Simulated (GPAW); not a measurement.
The system is NaMgF3.

```
Mg Na F
1.0
     3.95084    0.00000    0.00000
     0.00000    3.95084    0.00000
     0.00000    0.00000    3.95084
Mg Na F
1 1 3
Direct
  0.50000 0.50000 0.50000
  0.00000 0.00000 0.00000
  0.00000 0.50000 0.50000
  0.50000 0.00000 0.50000
  0.50000 0.50000 0.00000
```

The cell comes from a database or a generator and needn't be the stable form of this composition.

- Program: GPAW 26.7.0
- Task: single point
- Functional: PBE
- Potentials or basis: GPAW PAW data sets (gpaw-data 1.2.1)
- Cutoff: 800 eV
- Basis: pw
- k mesh: 7 × 7 × 7
- Occupations: fermi-dirac, width 0.05 eV
- Spin: no spin polarisation

On this cell: pressure -1.1 GPa; largest force zero by symmetry; band gap on the k mesh 5.97 eV, indirect (least direct gap 6.37 eV).

The same run follows on a disturbed copy (atoms moved at random, drawn with an rms of 0.05 Å):

```
Mg Na F
1.0
     3.95084    0.00000    0.00000
     0.00000    3.95084    0.00000
     0.00000    0.00000    3.95084
Mg Na F
1 1 3
Direct
  0.48211 0.50057 0.51662
  0.00807 0.00638 0.99563
  0.99512 0.50027 0.50650
  0.50639 0.99841 0.49856
  0.50314 0.50818 0.99693
```

Task: What does the disturbed cell give?

Result: The energy moves by +12.0 meV/atom; pressure -0.8 GPa; largest force 1.043 eV/Å; band gap on the k mesh 5.96 eV, indirect (least direct gap 6.36 eV).

Forces in eV/Å, atoms in the order of the input:
```
Mg   0.651 -0.026 -0.814
Na  -0.106 -0.025  0.051
F   -0.222 -0.052 -0.015
F   -0.174  0.190  0.025
F   -0.149 -0.086  0.754
```

Stress tensor (GPa, compression positive):
```
-0.80  0.03  0.11
 0.03 -1.22  0.01
 0.11  0.01 -0.24
```

Caveats: an odd mesh through Γ misses points on the zone boundary, where band edges often lie.

Of two timed runs behind this (PBE single point; inputs of 5 atoms), the shorter took 54 s of wall time and the longer 7 min, on one thread of AMD EPYC 7R43 (Zen 3). The hosts were shared with other jobs.
